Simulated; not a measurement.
A relaxation computed with an electronic-structure code, from input to last step.

```yaml
crystal:
  lattice:
    - [0.0, -3.5723835213, 3.5723835213]
    - [-3.5723835213, 3.5723835213, 0.0]
    - [-3.5723835213, -3.5723835213, -3.5723835213]
  atoms:
    - { symbol: Al, position: [0.3333333333, 0.6666666667, 0.3333333333] }
    - { symbol: Al, position: [0.0, 0.0, 1.0] }
    - { symbol: Sb, position: [0.6666666667, 0.3333333333, 0.6666666667] }
    - { symbol: Ni, position: [0.8333333333, 0.6666666667, 0.3333333333], spin: 0.187 }
    - { symbol: Ni, position: [0.5, 1.0, 0.0], spin: 0.187 }
    - { symbol: Ni, position: [0.1666666667, 0.3333333333, 0.6666666667], spin: 0.187 }
    - { symbol: Ni, position: [0.8333333333, 0.1666666667, 0.3333333333], spin: 0.187 }
    - { symbol: Ni, position: [0.5, 0.5, 0.0], spin: 0.187 }
    - { symbol: Ni, position: [0.1666666667, 0.8333333333, 0.6666666667], spin: 0.187 }
    - { symbol: Ni, position: [0.0, 0.5, 0.0], spin: 0.187 }
    - { symbol: Ni, position: [0.6666666667, 0.8333333333, 0.6666666667], spin: 0.187 }
    - { symbol: Ni, position: [0.3333333333, 0.1666666667, 0.3333333333], spin: 0.187 }
basis:
  ecutwfc: 420
kpoints:
  mp_grid: { grid: [12, 12, 6] }
hamiltonian:
  xc: pbesol
scf:
  occupations: { method: gaussian, width: 0.1 }
output:
  forces: true
  stress: true
  eigenvalues: true
  populations: true
magnetization:
  spin_polarized: true
relax:
  adjacent_minimum: "off"
  f_tol: 0.015
  max_steps: 60
  cell: { stress_tol: 0.15 }
```

```bash
dft run input.yaml --threads 2 --pin off --max-ram 5120MiB --backend cpu --events-out ev --progress --plain --runs-dir out
```

Level of theory: DFT PBEsol, scalar-relativistic, plane waves, PAW.

Of 6 frames 5 are shown, positions in Å and forces in eV/Å; the SCF threshold varies from step to step. Steps run on the plane waves of an earlier cell, with a Pulay correction in the pressure. The basis is chosen afresh for the last frame, the zero of the energies, and at times for earlier ones too; energy and pressure step there, also at an unchanged geometry.

```xyz
12
Lattice="0.0000 -3.5724 3.5724 -3.5724 3.5724 0.0000 -3.5724 -3.5724 -3.5724" Properties=species:S:1:pos:R:3:forces:R:3 pbc="T T T" step=1 free_energy_over_end_meV_per_atom=7.07 pressure_GPa=0.43
Al   -3.5724    0.0000    0.0000    0.1563    0.1563    0.1563
Al   -3.5724   -3.5724   -3.5724   -0.1563   -0.1563   -0.1563
Sb   -3.5724   -3.5724    0.0000    0.0000    0.0000    0.0000
Ni   -3.5724   -1.7862    1.7862   -0.0063    0.4406    0.4406
Ni   -3.5724    1.7862    1.7862    0.0063   -0.4406   -0.4406
Ni   -3.5724   -1.7862   -1.7862    0.0000    0.0000    0.0000
Ni   -1.7862   -3.5724    1.7862    0.4406   -0.0063    0.4406
Ni   -1.7862    0.0000    1.7862   -0.4406    0.0063   -0.4406
Ni   -5.3586    0.0000   -1.7862    0.0000    0.0000    0.0000
Ni   -1.7862    1.7862    0.0000   -0.4406   -0.4406    0.0063
Ni   -5.3586   -1.7862    0.0000    0.0000    0.0000    0.0000
Ni   -1.7862   -1.7862    0.0000    0.4406    0.4406   -0.0063
12
Lattice="0.0000 -3.5745 3.5745 -3.5745 3.5745 0.0000 -3.5729 -3.5729 -3.5729" Properties=species:S:1:pos:R:3:forces:R:3 pbc="T T T" step=2 free_energy_over_end_meV_per_atom=2.21 pressure_GPa=-0.05
Al   -3.5724    0.0021    0.0021    0.0760    0.0760    0.0760
Al   -3.5746   -3.5746   -3.5746   -0.0760   -0.0760   -0.0760
Sb   -3.5735   -3.5735    0.0010    0.0000    0.0000    0.0000
Ni   -3.5721   -1.7729    1.8016   -0.0088    0.2458    0.2458
Ni   -3.5764    1.7734    1.7734    0.0088   -0.2458   -0.2458
Ni   -3.5735   -1.7862   -1.7862    0.0000    0.0000    0.0000
Ni   -1.7729   -3.5721    1.8016    0.2458   -0.0088    0.2458
Ni   -1.8011   -0.0019    1.7734   -0.2458    0.0088   -0.2458
Ni   -5.3607    0.0010   -1.7862    0.0000    0.0000    0.0000
Ni   -1.8011    1.7734   -0.0019   -0.2458   -0.2458    0.0088
Ni   -5.3607   -1.7862    0.0010    0.0000    0.0000    0.0000
Ni   -1.7729   -1.7729    0.0024    0.2458    0.2458   -0.0088
12
Lattice="0.0000 -3.5723 3.5723 -3.5723 3.5723 0.0000 -3.5672 -3.5672 -3.5672" Properties=species:S:1:pos:R:3:forces:R:3 pbc="T T T" step=3 free_energy_over_end_meV_per_atom=0.04 pressure_GPa=0.45
Al   -3.5688    0.0035    0.0035   -0.0242   -0.0242   -0.0242
Al   -3.5690   -3.5690   -3.5690    0.0242    0.0242    0.0242
Sb   -3.5689   -3.5689    0.0034    0.0000    0.0000    0.0000
Ni   -3.5674   -1.7524    1.8199   -0.0044   -0.0065   -0.0065
Ni   -3.5755    1.7541    1.7541    0.0044    0.0065    0.0065
Ni   -3.5689   -1.7828   -1.7828    0.0000    0.0000    0.0000
Ni   -1.7524   -3.5674    1.8199   -0.0065   -0.0044   -0.0065
Ni   -1.8182   -0.0032    1.7541    0.0065    0.0044    0.0065
Ni   -5.3551    0.0034   -1.7828    0.0000    0.0000    0.0000
Ni   -1.8182    1.7541   -0.0032    0.0065    0.0065    0.0044
Ni   -5.3551   -1.7828    0.0034    0.0000    0.0000    0.0000
Ni   -1.7524   -1.7524    0.0049   -0.0065   -0.0065   -0.0044
12
Lattice="0.0000 -3.5735 3.5735 -3.5735 3.5735 0.0000 -3.5713 -3.5713 -3.5713" Properties=species:S:1:pos:R:3:forces:R:3 pbc="T T T" step=4 free_energy_over_end_meV_per_atom=0.01 pressure_GPa=0.08
Al   -3.5711    0.0024    0.0024   -0.0193   -0.0193   -0.0193
Al   -3.5729   -3.5729   -3.5729    0.0193    0.0193    0.0193
Sb   -3.5720   -3.5720    0.0015    0.0000    0.0000    0.0000
Ni   -3.5698   -1.7543    1.8192    0.0013   -0.0004   -0.0004
Ni   -3.5765    1.7551    1.7551   -0.0013    0.0004    0.0004
Ni   -3.5720   -1.7853   -1.7853    0.0000    0.0000    0.0000
Ni   -1.7543   -3.5698    1.8192   -0.0004    0.0013   -0.0004
Ni   -1.8184   -0.0030    1.7551    0.0004   -0.0013    0.0004
Ni   -5.3588    0.0015   -1.7853    0.0000    0.0000    0.0000
Ni   -1.8184    1.7551   -0.0030    0.0004    0.0004   -0.0013
Ni   -5.3588   -1.7853    0.0015    0.0000    0.0000    0.0000
Ni   -1.7543   -1.7543    0.0037   -0.0004   -0.0004    0.0013
12
Lattice="0.0000 -3.5745 3.5745 -3.5745 3.5745 0.0000 -3.5707 -3.5707 -3.5707" Properties=species:S:1:pos:R:3:forces:R:3 pbc="T T T" step=6 free_energy_over_end_meV_per_atom=0.00 pressure_GPa=0.00
Al   -3.5728    0.0017    0.0017   -0.0092   -0.0092   -0.0092
Al   -3.5712   -3.5712   -3.5712    0.0092    0.0092    0.0092
Sb   -3.5720   -3.5720    0.0025    0.0000    0.0000    0.0000
Ni   -3.5702   -1.7541    1.8204   -0.0002    0.0001    0.0001
Ni   -3.5775    1.7554    1.7554    0.0002   -0.0001   -0.0001
Ni   -3.5720   -1.7847   -1.7847    0.0000    0.0000    0.0000
Ni   -1.7541   -3.5702    1.8204    0.0001   -0.0002    0.0001
Ni   -1.8191   -0.0030    1.7554   -0.0001    0.0002   -0.0001
Ni   -5.3592    0.0025   -1.7847    0.0000    0.0000    0.0000
Ni   -1.8191    1.7554   -0.0030   -0.0001   -0.0001    0.0002
Ni   -5.3592   -1.7847    0.0025    0.0000    0.0000    0.0000
Ni   -1.7541   -1.7541    0.0043    0.0001    0.0001   -0.0002
```

It took 4.9 min on 2 threads of AMD EPYC 9R45 96-Core Processor (Zen 5), with other jobs on the host, peak memory 2.1 GiB.

Spin-orbit coupling is left out, which matters for the bands of heavy elements.